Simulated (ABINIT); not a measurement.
The system is GaAs.

```
CELL_PARAMETERS angstrom
3.99359 0.00000 0.00000
-1.99680 3.45855 0.00000
0.00000 0.00000 6.58611
ATOMIC_POSITIONS crystal
As 0.66667 0.33333 0.87402
As 0.33333 0.66667 0.37402
Ga 0.66667 0.33333 0.49998
Ga 0.33333 0.66667 0.99998
```

Measurements of this composition are mostly on another form, of space group No. 216.

- Program: ABINIT 10.8.3 (patched build)
- Task: relaxation of cell and atoms
- Functional: LDA
- Potentials or basis: PseudoDojo NC SR LDA v0.4.1 standard
- Cutoff: 1088 eV
- k mesh: 6 × 6 × 3
- Occupations: fermi-dirac, width 0.05 eV
- Spin: no spin polarisation

At the start: pressure -2.4 GPa; volume 22.74 Å³/atom.

Problem. Where does the relaxation end?

Solution. Over 9 steps the energy falls by 6.1 meV/atom and the volume is 21.95 Å³/atom (-3.5 %); space group P6_3mc (No. 186, to 0.05 Å).

The path:
```tsv
step	energy change (eV)	largest force (eV/Å)	pressure (GPa)	volume (Å³)
1	0.0000	0.0042	-2.39	90.97
2	-0.0090	0.0042	-1.94	90.30
3	-0.0244	0.0045	0.19	87.59
4	-0.0245	0.0037	-0.01	87.83
5	-0.0245	0.0030	0.00	87.82
6	-0.0245	0.0017	0.00	87.81
7	-0.0245	0.0002	0.00	87.81
8	-0.0245	0.0004	0.00	87.81
9	-0.0245	0.0005	0.00	87.82
```

Final structure:
```cif
data_structure
_symmetry_space_group_name_H-M 'P 1'
_symmetry_Int_Tables_number 1
_cell_length_a 3.9476
_cell_length_b 3.9476
_cell_length_c 6.5069
_cell_angle_alpha 90.000
_cell_angle_beta 90.000
_cell_angle_gamma 120.000
_cell_volume 87.82
loop_
_atom_site_label
_atom_site_type_symbol
_atom_site_fract_x
_atom_site_fract_y
_atom_site_fract_z
_atom_site_occupancy
As1 As 0.66667 0.33333 0.87393 1
As2 As 0.33333 0.66667 0.37393 1
Ga1 Ga 0.66667 0.33333 0.50007 1
Ga2 Ga 0.33333 0.66667 0.00007 1
```

Timing: the LDA cell relaxation behind this (4 atoms in its input) needed 7.7 min of wall time on 4 MPI ranks of Arm Neoverse V1. Command: `mpirun --bind-to none -np 4 abinit run.abi > log 2>&1`. The host was shared with other jobs, which can slow a run.
